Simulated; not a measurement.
# How far is PAW off for LaHg?

```yaml
crystal:
  lattice:
    - [3.89794, 0.00000, 0.00000]
    - [0.00000, 3.89794, 0.00000]
    - [0.00000, 0.00000, 3.89794]
  atoms:
    - { symbol: La, position: [0.50000, 0.50000, 0.50000] }
    - { symbol: Hg, position: [0.00000, 0.00000, 0.00000] }
```

Atoms are numbered in the order listed.

Structure from Materials Project entry mp-734 (possibly hypothetical), not relaxed further.

Spin–orbit coupling is left out, though it moves levels of the heavy atoms by tenths of an eV or more.

Levels of theory: DFT, PBE, PAW with the program's default frozen-core files, scalar-relativistic; DFT, PBE, all-electron PAW with datasets made for the crystal, scalar-relativistic; DFT, PBE, all-electron LAPW, scalar-relativistic.

For PAW: a Γ-centred 9×9×9 k mesh, Fermi–Dirac smearing of 0.05 eV, cutoff 420 eV, no spin polarisation. The crystal-made all-electron datasets (AE datasets) take a cutoff of 260 eV at this cell. LAPW targets a basis error of 1 meV/atom. The runs share mesh, smearing and spin set-up. Plane-wave (PAW) pressures include the program's estimate of the Pulay term.

Stress and pressure are positive in compression.

Levels count from the Fermi level.

```
                      quantity     PAW  AE datasets    LAPW
                pressure (GPa)    0.82         0.84    0.84
highest filled level at Γ (eV)  -0.050       -0.051  -0.051
  lowest empty level at Γ (eV)   1.355        1.371   1.371
highest filled level at X (eV)  -0.147       -0.148  -0.148
  lowest empty level at X (eV)   0.900        0.899   0.899
highest filled level at R (eV)  -2.042       -2.043  -2.043
  lowest empty level at R (eV)   1.478        1.496   1.496
```

PAW's pressure differs from the LAPW value by about 0.01 GPa or less. Datasets made for the crystal and LAPW share parts of one code, so their agreement isn't an independent check.

Run times: 3 timed runs behind this (inputs of 2 atoms) took 12 to 24 s of wall time each, on one thread of Arm Neoverse V2. Launch command: `dft run input.yaml --threads 1 --pin off --max-ram 2048MiB --backend cpu --events-out ev --progress --plain --runs-dir out`. The hosts were shared with other jobs. The program was a development build.
